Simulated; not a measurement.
**BeIn15O24: frames of a relaxation, Be_In, charge -1, atoms relaxed at the host's cell**

Computed with a plane-wave PAW code (scalar-relativistic, PAW set soft_2): PBE, no spin polarisation, 420 eV cutoff, k-mesh 2×2×2 shifted by half a step.

Positions in Å and forces in eV/Å; free energies count from the last frame, uniform background for the charge.

```
40
Lattice="-5.575 -3.219 4.919 5.575 -3.219 4.919 0.000 6.438 4.919" Properties=species:S:1:pos:R:3:forces:R:3 pbc="T T T" step=1 dE=0.076eV
Be    0.000    0.000    8.637    0.000    0.000    0.201
In    0.008    3.245    4.574    0.095    0.143   -0.082
In    2.806   -1.629    4.574    0.076   -0.154   -0.082
In   -2.814   -1.616    4.574   -0.171    0.011   -0.082
In    0.000    0.000   12.598    0.000    0.000   -0.710
In   -0.027    3.183    7.743    0.099   -0.131    0.040
In    2.770   -1.568    7.743   -0.163   -0.020    0.040
In   -2.743   -1.614    7.743    0.064    0.151    0.040
In    0.000    0.000    5.202    0.000    0.000    0.090
In    0.001   -3.100   10.207    0.218    0.405    0.154
In   -2.685    1.549   10.207    0.242   -0.391    0.154
In    2.684    1.551   10.207   -0.460   -0.014    0.154
In    0.000    0.000    2.049    0.000    0.000   -0.090
In    0.022   -3.146    7.075    0.242   -0.444   -0.060
In   -2.735    1.554    7.075   -0.506    0.013   -0.060
In    2.714    1.592    7.075    0.264    0.431   -0.060
O    -1.943   -0.203    6.122    0.107   -0.048   -0.080
O     3.603   -0.134    6.155   -0.084   -0.101    0.020
O     0.851    4.633    6.153   -0.120    0.063    0.075
O     0.897    1.507   11.296    0.049    0.162   -0.029
O     0.796    1.784    6.122   -0.095   -0.069   -0.080
O     0.857   -1.530   11.296    0.116   -0.123   -0.029
O    -1.918   -3.053    6.155   -0.046    0.123    0.020
O     3.586   -3.054    6.153    0.115    0.072    0.075
O     1.147   -1.582    6.122   -0.012    0.117   -0.080
O    -4.438   -1.579    6.153    0.005   -0.136    0.075
O    -1.753    0.023   11.296   -0.165   -0.038   -0.029
O    -1.685    3.187    6.155    0.130   -0.022    0.020
O     1.636    0.139    8.568    0.044   -0.021   -0.152
O    -3.567    0.139    8.670    0.010   -0.143    0.067
O    -0.811   -4.575    8.658   -0.097    0.126    0.218
O    -0.846   -1.449    3.663    0.030    0.034    0.000
O    -0.938    1.347    8.568   -0.004    0.048   -0.152
O     4.368    1.585    8.658   -0.061   -0.147    0.218
O     1.678   -0.008    3.663   -0.045    0.009    0.000
O     1.663   -3.158    8.670    0.119    0.080    0.067
O    -0.698   -1.486    8.568   -0.040   -0.028   -0.152
O    -0.832    1.457    3.663    0.015   -0.043    0.000
O     1.903    3.019    8.670   -0.129    0.063    0.067
O    -3.557    2.990    8.658    0.158    0.021    0.218
```

```
40
Lattice="-5.575 -3.219 4.919 5.575 -3.219 4.919 0.000 6.438 4.919" Properties=species:S:1:pos:R:3:forces:R:3 pbc="T T T" step=2 dE=0.013eV
Be    0.000    0.000    8.662    0.000    0.000   -0.214
In    0.013    3.255    4.575   -0.027    0.004    0.016
In    2.813   -1.639    4.575    0.017    0.021    0.016
In   -2.826   -1.616    4.575    0.010   -0.025    0.016
In    0.000    0.000   12.556    0.000    0.000   -0.058
In   -0.028    3.172    7.742   -0.076   -0.049   -0.026
In    2.761   -1.561    7.742   -0.004    0.091   -0.026
In   -2.733   -1.610    7.742    0.081   -0.042   -0.026
In    0.000    0.000    5.202    0.000    0.000    0.085
In    0.009   -3.077   10.217   -0.077   -0.047   -0.072
In   -2.669    1.531   10.217   -0.002    0.090   -0.072
In    2.660    1.546   10.217    0.079   -0.043   -0.072
In    0.000    0.000    2.053    0.000    0.000   -0.034
In    0.042   -3.173    7.072   -0.040    0.090    0.051
In   -2.769    1.550    7.072    0.098   -0.010    0.051
In    2.727    1.623    7.072   -0.058   -0.080    0.051
O    -1.943   -0.199    6.114   -0.045   -0.018   -0.005
O     3.596   -0.128    6.157    0.044    0.021    0.026
O     0.852    4.636    6.164    0.001   -0.048    0.016
O     0.882    1.501   11.272   -0.045   -0.002    0.065
O     0.799    1.783    6.114    0.007    0.047   -0.005
O     0.859   -1.515   11.272    0.020    0.040    0.065
O    -1.909   -3.050    6.157   -0.004   -0.049    0.026
O     3.589   -3.055    6.164   -0.042    0.023    0.016
O     1.144   -1.583    6.114    0.038   -0.030   -0.005
O    -4.440   -1.580    6.164    0.041    0.025    0.016
O    -1.741    0.014   11.272    0.024   -0.038    0.065
O    -1.688    3.178    6.157   -0.040    0.027    0.026
O     1.633    0.154    8.539   -0.004   -0.038    0.118
O    -3.558    0.122    8.687   -0.037    0.033   -0.036
O    -0.799   -4.574    8.685   -0.013    0.014   -0.065
O    -0.848   -1.455    3.665   -0.003    0.015   -0.015
O    -0.950    1.337    8.539    0.035    0.015    0.118
O     4.361    1.596    8.685   -0.006   -0.019   -0.065
O     1.684   -0.007    3.665   -0.011   -0.010   -0.015
O     1.673   -3.142    8.687   -0.010   -0.049   -0.036
O    -0.683   -1.491    8.539   -0.030    0.023    0.118
O    -0.836    1.462    3.665    0.015   -0.005   -0.015
O     1.885    3.020    8.687    0.047    0.015   -0.036
O    -3.562    2.979    8.685    0.019    0.005   -0.065
```

```
40
Lattice="-5.575 -3.219 4.919 5.575 -3.219 4.919 0.000 6.438 4.919" Properties=species:S:1:pos:R:3:forces:R:3 pbc="T T T" step=6 dE=0.000eV
Be    0.000    0.000    8.641    0.000    0.000    0.004
In    0.010    3.257    4.574    0.005    0.003   -0.002
In    2.815   -1.637    4.574    0.000   -0.006   -0.002
In   -2.825   -1.619    4.574   -0.005    0.003   -0.002
In    0.000    0.000   12.537    0.000    0.000   -0.007
In   -0.034    3.173    7.743    0.000    0.004   -0.002
In    2.765   -1.557    7.743    0.004   -0.002   -0.002
In   -2.731   -1.616    7.743   -0.003   -0.002   -0.002
In    0.000    0.000    5.205    0.000    0.000   -0.008
In    0.008   -3.078   10.213   -0.004    0.001   -0.002
In   -2.669    1.532   10.213    0.003    0.002   -0.002
In    2.661    1.546   10.213    0.000   -0.004   -0.002
In    0.000    0.000    2.047    0.000    0.000   -0.002
In    0.040   -3.163    7.079    0.002    0.002   -0.002
In   -2.759    1.547    7.079    0.001   -0.003   -0.002
In    2.719    1.616    7.079   -0.003    0.001   -0.002
O    -1.942   -0.205    6.117   -0.002    0.003    0.002
O     3.601   -0.127    6.161   -0.002    0.000    0.001
O     0.850    4.631    6.163   -0.002    0.000    0.000
O     0.884    1.511   11.278    0.004   -0.003    0.003
O     0.794    1.784    6.117    0.004    0.000    0.002
O     0.867   -1.521   11.278   -0.004   -0.002    0.003
O    -1.911   -3.056    6.161    0.001    0.001    0.001
O     3.586   -3.051    6.163    0.001    0.001    0.000
O     1.148   -1.580    6.117   -0.002   -0.003    0.002
O    -4.436   -1.580    6.163    0.001   -0.002    0.000
O    -1.751    0.010   11.278    0.001    0.005    0.003
O    -1.691    3.182    6.161    0.001   -0.002    0.001
O     1.633    0.146    8.554   -0.003    0.002   -0.001
O    -3.561    0.123    8.682    0.001   -0.004    0.001
O    -0.803   -4.569    8.675    0.001    0.003    0.005
O    -0.849   -1.451    3.664    0.003    0.001    0.001
O    -0.943    1.341    8.554   -0.001   -0.003   -0.001
O     4.358    1.589    8.675   -0.003   -0.001    0.005
O     1.681   -0.010    3.664   -0.002    0.002    0.001
O     1.674   -3.146    8.682    0.003    0.003    0.001
O    -0.689   -1.487    8.554    0.003    0.001   -0.001
O    -0.832    1.461    3.664    0.000   -0.003    0.001
O     1.887    3.022    8.682   -0.004    0.001    0.001
O    -3.555    2.980    8.675    0.003   -0.002    0.005
```

Time and hardware: 5 timed runs behind this took 3.2 s to 2.3 min of wall time each (median 16 s), on 8 threads of Arm Neoverse V2. Among them: PBE single point (40 atoms), 3.2 s; PBE cell relaxation (10 atoms), 16 s; PBE relaxation (40 atoms), 38 s; PBE phonon run, 2.3 min. Launch command: `dft run input.yaml --threads 8 --pin off --max-ram 16384MiB --backend cpu --events-out ev --progress --plain --runs-dir out`. The times give a sense of scale, and aren't a controlled comparison. The machines were shared with other jobs. The program was a development build.
